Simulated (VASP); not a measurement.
TaS2, 6 atoms in the cell. The structure is hexagonal, space group P6_3/mmc (No. 194). The conventional cell has a = 3.314 Å, b = 3.314 Å, c = 12.097 Å, α = 90.00°, β = 90.00°, γ = 120.00°. Around Ta (site symmetry -6m2) lie 6 S at 2.47 Å. Around S (site symmetry 3m) lie 3 Ta at 2.47 Å. 

- Program: VASP 6.6.1
- Task: single point
- Functional: HSE06
- Potentials or basis: VASP PAW PBE potentials, release 64 (Ta_pv, S)
- Cutoff: 450 eV
- k mesh: 5 × 5 × 2
- Occupations: gaussian, width 0.05 eV
- Spin: collinear spin, ferromagnetic start
- Starting moments: [1.0, 1.0, 0.0, 0.0, 0.0, 0.0] μB
- Grid for exact exchange (PRECFOCK): Fast
- Screening parameter: 0.2 1/A
- Further INCAR settings: ALGO = Damped; EDIFF = 1e-05

Potentials or basis: VASP PAW PBE potentials, release 64 (Ta_pv, S).

The run is started by

```console
$ cat potpaw_PBE.64/Ta_pv/POTCAR potpaw_PBE.64/S/POTCAR > POTCAR
$ cp INCAR.step1 INCAR
$ mpirun -np 1 vasp_std > vasp.out
$ cp INCAR.step2 INCAR
$ mpirun -np 1 vasp_std > vasp.out
```

Hardware: 1 thread of Intel(R) Xeon(R) Platinum 8175M CPU @ 2.50GHz (Skylake/Cascade Lake), on a shared host.

Estimate the wall time of this run.

It took 2.8 h on 1 thread of Intel(R) Xeon(R) Platinum 8175M CPU @ 2.50GHz (Skylake/Cascade Lake) (shared host), peak memory 0.41 GiB. Counts: scf iterations 18, k points 10.
